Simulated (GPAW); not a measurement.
Wanted: an ASE script for a GPAW 26.7.0 run.

```yaml
Task: single point
Functional: PBE
Potentials_or_basis: GPAW PAW data sets (gpaw-data 1.2.1)
Cutoff: 600 eV
Basis: pw
k_mesh: 5 × 5 × 5
Occupations: fermi-dirac, width 0.05 eV
Spin: no spin polarisation
Maxiter: 150
```

The system is Cu2WS4.

```xyz
7
Lattice="5.4140 0.0000 0.0000 0.0000 5.4140 0.0000 0.0000 0.0000 5.4839" Properties=species:S:1:pos:R:3 pbc="T T T"
W     0.0000    0.0000    0.0000
Cu    2.7070    0.0000    0.0000
Cu    0.0000    2.7070    0.0000
S     4.1246    1.2894    1.2898
S     1.2894    1.2894    4.1942
S     4.1246    4.1246    4.1942
S     1.2894    4.1246    1.2898
```

The cell comes from a database or a generator and needn't be the stable form of this composition.

These files were run (other wordings do the same):

run.py

```python
from ase import Atoms
from ase.dft.bandgap import bandgap
from ase.io import write
from ase.units import Bohr, GPa
from gpaw import GPAW, PW
from gpaw.elf import elf_from_dft_calculation

atoms = Atoms(['W', 'Cu', 'Cu', 'S', 'S', 'S', 'S'],
              cell=[[5.41400866, 0.0, 0.0],
                    [0.0, 5.41400866, 0.0],
                    [0.0, 0.0, 5.48392859]],
              scaled_positions=[[0.0, 0.0, 0.0],
                                [0.5, 0.0, 0.0],
                                [0.0, 0.5, 0.0],
                                [0.76184706, 0.23815294, 0.23519038],
                                [0.23815294, 0.23815294, 0.76480962],
                                [0.76184706, 0.76184706, 0.76480962],
                                [0.23815294, 0.76184706, 0.23519038]],
              pbc=True)

calc = GPAW(mode=PW(600),
            xc='PBE',
            kpts={'size': (5, 5, 5), 'gamma': True},
            occupations={'name': 'fermi-dirac', 'width': 0.05},
            nbands=53,
            convergence={'density': 1e-05, 'energy': 1e-05},
            maxiter=150,
            txt='gpaw.txt')
atoms.calc = calc
energy = atoms.get_potential_energy()
forces = atoms.get_forces()
stress = atoms.get_stress()
calc.write('gs.gpw')
write('result.traj', atoms)
print(f'Energy: {energy:.6f} eV')
print('Forces (eV/A):')
print(forces.round(4))
print('Stress (GPa):', (stress / GPa).round(3))
print('Fermi level:', round(calc.get_fermi_level(), 4), 'eV')
print(f'Gap: {bandgap(calc)[0]:.4f} eV, direct: {bandgap(calc, direct=True)[0]:.4f} eV')

# fields on the real-space grid
write('density.cube', atoms, data=calc.get_pseudo_density() * Bohr**3)
write('potential.cube', atoms, data=calc.get_electrostatic_potential())
write('elf.cube', atoms, data=elf_from_dft_calculation(calc).data)
```

Potentials or basis: GPAW PAW data sets (gpaw-data 1.2.1), pw.

Launch:

```console
$ OMP_NUM_THREADS=1 python run.py
```

It gave:

The pressure is 2.4 GPa. The largest force is 0.341 eV/Å and the band gap on the k mesh is 1.59 eV, indirect (least direct gap 1.80 eV).

Caveat: with these Cu and Au data sets, volumes or pressures lay over 1.5 % or 2 GPa off other programs in two to four cells of ten; spin-orbit coupling is left out, which moves the levels of the heavy elements; an odd mesh through Γ misses points on the zone boundary, where band edges often lie; this functional lacks dispersion, which binds the layers, so the pressure and a relaxed spacing across them are unreliable.

It took 100 s on 1 thread of Arm Neoverse V1 (shared host), peak memory 0.31 GiB.
